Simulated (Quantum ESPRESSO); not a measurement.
A calculation with Quantum ESPRESSO 7.5 of CuPd (native input, structure typed inline):

The input pw.in:

```
&CONTROL
  calculation = 'scf'
  prefix = 'pwscf'
  outdir = './tmp'
  pseudo_dir = './pseudo'
  tprnfor = .true.
  tstress = .true.
  disk_io = 'low'
/
&SYSTEM
  ibrav = 0
  celldm(1) = 8
  nat = 2
  ntyp = 2
  ecutwfc = 56
  ecutrho = 448
  nbnd = 25
  occupations = 'smearing'
  smearing = 'fd'
  degauss = 0.00367493
/
&ELECTRONS
  conv_thr = 4d-10
  electron_maxstep = 120
  mixing_beta = 0.5
/
ATOMIC_SPECIES
Pd   106.4200 pd_pbesol_v1.4.uspp.F.UPF
Cu    63.5460 cu_pbesol_v1.2.uspp.F.UPF
CELL_PARAMETERS alat
  0.3584165589375  -0.5189589505024   0.0000000000000
  0.3584165589375   0.5189589505024   0.0000000000000
  0.0000000000000   0.0000000000000   0.9892713900258
ATOMIC_POSITIONS crystal
Pd     0.5000000000    0.5000000000    0.5000000000
Cu     0.0000000000    0.0000000000    0.0000000000
K_POINTS automatic
11 11 7 0 0 0
```

Contents of pp_density.in:

```
&INPUTPP
  prefix = 'pwscf'
  outdir = './tmp'
  filplot = 'density.dat'
  plot_num = 0
/
&PLOT
  nfile = 1
  filepp(1) = 'density.dat'
  iflag = 3
  output_format = 6
  fileout = 'density.cube'
/
```

File pp_potential.in:

```
&INPUTPP
  prefix = 'pwscf'
  outdir = './tmp'
  filplot = 'potential.dat'
  plot_num = 11
/
&PLOT
  nfile = 1
  filepp(1) = 'potential.dat'
  iflag = 3
  output_format = 6
  fileout = 'potential.cube'
/
```

Potentials or basis: GBRV 1.5 PBEsol.

Run with:

```sh
$ OMP_NUM_THREADS=1 mpirun -n 2 pw.x -nk 2 -in pw.in > pw.out
$ OMP_NUM_THREADS=1 mpirun -n 1 pp.x -in pp_density.in > pp_density.out
$ OMP_NUM_THREADS=1 mpirun -n 1 pp.x -in pp_potential.in > pp_potential.out
```

The cell comes from a database or a generator and needn't be the stable form of this composition.

Question: Write the same calculation in another form: ASE script, structure typed inline.

Answer: As run:

run.py

```python
import numpy as np
from ase.calculators.espresso import Espresso, EspressoProfile
from ase import Atoms

atoms = Atoms(['Pd', 'Cu'],
              cell=[[1.517327, -2.19697, 0.0], [1.517327, 2.19697, 0.0], [0.0, 0.0, 4.187999]],
              scaled_positions=[[0.5, 0.5, 0.5], [0.0, 0.0, 0.0]],
              pbc=True)

input_data = {
    'control': {'calculation': 'scf', 'prefix': 'pwscf', 'outdir': './tmp', 'tprnfor': True, 'tstress': True, 'disk_io': 'nowf'},
    'system': {'ecutwfc': 56.0, 'ecutrho': 448.0, 'nbnd': 25, 'occupations': 'smearing', 'smearing': 'fd', 'degauss': 0.00367493},
    'electrons': {'conv_thr': 4e-10, 'electron_maxstep': 120, 'mixing_beta': 0.5},
}
pseudopotentials = {'Cu': 'cu_pbesol_v1.2.uspp.F.UPF', 'Pd': 'pd_pbesol_v1.4.uspp.F.UPF'}
profile = EspressoProfile(command='mpirun -n 2 pw.x -nk 2', pseudo_dir='pseudo')
dft = Espresso(profile=profile, input_data=input_data, pseudopotentials=pseudopotentials, kpts=(11, 11, 7), koffset=(0, 0, 0))
atoms.calc = dft

print(f'energy {atoms.get_potential_energy():.8f} eV')
print('forces (eV/A)')
print(np.round(atoms.get_forces(), 6))
print('stress (eV/A^3, Voigt)')
print(np.round(atoms.get_stress(), 8))
print(f'Fermi level {dft.get_fermi_level():.4f} eV')
```

Potentials or basis: GBRV 1.5 PBEsol.

Command:

```console
$ OMP_NUM_THREADS=1 python run.py
```

Both were run:

|  | native input, structure typed inline | ASE script, structure typed inline |
| --- | --- | --- |
| Pressure | -8.2 GPa | -8.2 GPa |
| Band gap on the k mesh | none (metal or under the smearing width) | none (metal or under the smearing width) |

Keys that steer only the numerical path or the files written may differ.

Run times: of two timed runs behind this (PBEsol single point; inputs of 2 atoms), the shorter took 19 s of wall time and the longer 21 s, on 2 MPI ranks of AMD EPYC 9R45 (Zen 5). The hosts were shared, so the times are rough.
